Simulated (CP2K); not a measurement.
Runs of CP2K 2026.2 on Ta2C. It takes space group P-3m1 (No. 164, trigonal). The conventional cell has a = 3.106 Å, b = 3.106 Å, c = 4.946 Å, α = 90.00°, β = 90.00°, γ = 120.00°. Ta (site symmetry 3m) is surrounded by 3 C at 2.18 Å. C (site symmetry -3m) has 6 Ta at 2.18 Å as nearest neighbours. 

| potentials or basis | gap on the mesh (eV) | pressure (GPa) | largest force (eV/Å) |
| --- | --- | --- | --- |
| POTENTIAL_UZH Ta GTH-PBE-q13, C GTH-PBE-q4; TZVP-MOLOPT-PBE-GTH basis | none | (c) | (b) |
| POTENTIAL_UZH Ta GTH-PBE-q13, C GTH-PBE-q4; TZV2P-MOLOPT-PBE-GTH basis | none | 1.9 | 0.09 |
| GTH_POTENTIALS Ta GTH-PBE-q13, C GTH-PBE-q4; DZVP-MOLOPT-SR-GTH basis | none | (a) | 0.02 |
| GTH_POTENTIALS Ta GTH-PBE-q13, C GTH-PBE-q4; TZVP-MOLOPT-SR-GTH, TZVP-MOLOPT-GTH basis | none | 1.4 | 0.08 |
| POTENTIAL_UZH Ta GTH-PBE-q13, C GTH-PBE-q4; DZVP-MOLOPT-PBE-GTH basis | none | 2.3 | 0.11 |

Alike in all rows: task single point; level PBE; no spin polarisation; cell as given; k mesh 10 × 10 × 6; smearing fermi-dirac 0.05 eV.

Task: Estimate the missing entries.

Result: (a) 1.2; (b) 0.13; (c) 2.0.

Caveats: the basis of atomic orbitals isn't converged, which shifts pressures, moduli and gaps.

A k mesh can miss the band edges, and the runs leave out spin-orbit coupling on Ta.

A gap of «none» marks a metal or a gap under the smearing width.

Cost: 5 timed runs behind this (PBE single point; inputs of 3 atoms) needed 2.5 to 4.7 min of wall time each (median 3.6 min), on one thread of Intel Xeon Platinum 8259CL (Skylake/Cascade Lake). Launch command: `OMP_NUM_THREADS=1 cp2k.psmp -i ta2c_scf.inp -o ta2c_scf.out`. The hosts were shared with other jobs.
